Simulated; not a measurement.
SrAs2Ru2:

```
Ru Sr As
1.0
    -2.08740    2.08740    5.70048
     2.08740   -2.08740    5.70048
     2.08740    2.08740   -5.70048
Ru Sr As
2 1 2
Direct
  0.75000 0.25000 0.50000
  0.25000 0.75000 0.50000
  0.00000 0.00000 0.00000
  0.35678 0.35678 0.00000
  0.64322 0.64322 0.00000
```

The cell is a database's computed one.

Base run:

```yaml
Program: an electronic-structure code
Functional: revPBE
Potentials_or_basis: built-in PAW
Cutoff: "420 eV (not typed: the program's choice for these potentials)"
k_mesh: 9 × 9 × 9
Occupations: fermi-dirac, width 0.05 eV
Spin: no spin polarisation
```

Its results: band gap on the k mesh none (metal or under the smearing width); pressure 4.1 GPa; largest force 0.446 eV/Å.

Task: After a change of settings the same cell gave: band gap on the k mesh none (metal or under the smearing width); pressure 2.2 GPa; largest force 0.356 eV/Å. Which change was it?
A. functional from revPBE to PBE; occupations from fermi-dirac, width 0.05 eV to gaussian, width 0.012 eV
B. functional from revPBE to r2SCAN; cutoff from 420 eV (not typed: the program's choice for these potentials) to 500 eV (not typed: the program's choice for these potentials)
C. functional from revPBE to BLYP

Result: A.

Caveats: the PAW data sets come from PBE, with cores solved anew for the run's functional, which leaves a small shift of forces and pressure (some runs).

Wall time of the runs with 5 atoms in the input: PBE single point, 3.9 s; BLYP band structure, 9 s; revPBE band structure, 13 s; r2SCAN band structure, 19 s. They ran on 2 threads of Intel Xeon 6975P-C (Granite Rapids). Each time covers all that its run computed. The hosts were shared, and the program was a development build.
